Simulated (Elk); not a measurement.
# Cu L3-edge absorption of TbCu

```
Tb Cu
1.0
     3.45551    0.00000    0.00000
     0.00000    3.45551    0.00000
     0.00000    0.00000    3.45551
Tb Cu
1 1
Cartesian
  1.7278 1.7278 1.7278
  0.0000 0.0000 0.0000
```

Atoms are numbered in the order listed.

Conventional cell: a = 3.456 Å, b = 3.456 Å, c = 3.456 Å, α = 90.00°, β = 90.00°, γ = 90.00°. Tb (atom 1) is surrounded by 8 Cu at 2.99 Å. Cu (atom 2) has 8 Tb at 2.99 Å as nearest neighbours.

The cell is the one relaxed in the Materials Project (mp-1837), not relaxed further here; entries there can be hypothetical.

Semilocal functionals without a Hubbard term describe localised f shells poorly; where the shell is localised, the real material differs.

Runs of this kind can end on a higher state of the open shell or of the magnetic order, so this needn't be the ground state of the method.

All numbers below come from DFT, PBE, all-electron APW+lo, Dirac cores, scalar-relativistic bands with second-variational spin-orbit coupling (Elk 11.2.3 with local patches).

Sampling and basis: a Γ-centred 8×8×8 k mesh, Fermi–Dirac smearing of 0.272 eV, R·Kmax = 8 on the mean sphere radius, lmax = 10, spin-polarised from start moments Tb1 up, magnetisation along z, ending with a spin moment of 5.87 μB in the cell; no run of a second program bears this one out, and levels, gaps and moments can depend on Elk's basis and start; Elk's second-variational spin–orbit coupling lacks p1/2 local orbitals, so p splittings of heavy atoms come out low, by 10 to 20 %.

The Cu 2p shell is put among the bands by a local orbital, and Im ε is summed over dipole transitions between independent particles: no core hole and no many-body shifts, Lorentzian width 0.27 eV, then smoothed by a Gaussian of σ = 0.45 eV. The mean is that of the xx, yy and zz components. Energies count from the threshold (the core level to the lowest empty state), 908 eV on the Kohn–Sham scale; measured edges lie higher. Transitions from the deeper spin–orbit partner start 20.2 eV higher and lie outside the range shown. Heights depend on the basis, and the smearing of the occupations adds weight just under the threshold. Peak positions grow less certain, by 1 to 2 eV, past some 12 eV over an onset, and fine ripples come from the finite k mesh.

(1) Where do the distinct peaks (prominence of 5 units or more within the range shown) of the orientation-averaged spectrum lie (height, with the largest as 100)?

(2) Tabulate the spectrum, scaled to 100 at the maximum of the mean.

Results:

(1) 0.8 eV (100), 4.2 eV (73), 10.5 eV (59), 16.9 eV (55).

(2) 
| E − threshold (eV) | mean |
| --- | --- |
| -1.4 | 10 |
| -0.4 | 42 |
| 0.6 | 98 |
| 1.6 | 76 |
| 2.6 | 62 |
| 3.6 | 70 |
| 4.6 | 70 |
| 5.6 | 41 |
| 6.6 | 25 |
| 7.5 | 24 |
| 8.5 | 30 |
| 9.5 | 44 |
| 10.5 | 59 |
| 11.5 | 53 |
| 12.5 | 46 |
| 13.5 | 50 |
| 14.5 | 46 |
| 15.5 | 43 |
| 16.5 | 53 |
| 17.5 | 50 |

Time and hardware: the Elk run behind this (2 atoms in its input) needed 5.7 min (wall time) on one thread of AMD EPYC 7B13 (Zen 3). The command was `OMP_NUM_THREADS=1 elk`. The host was shared with other jobs.
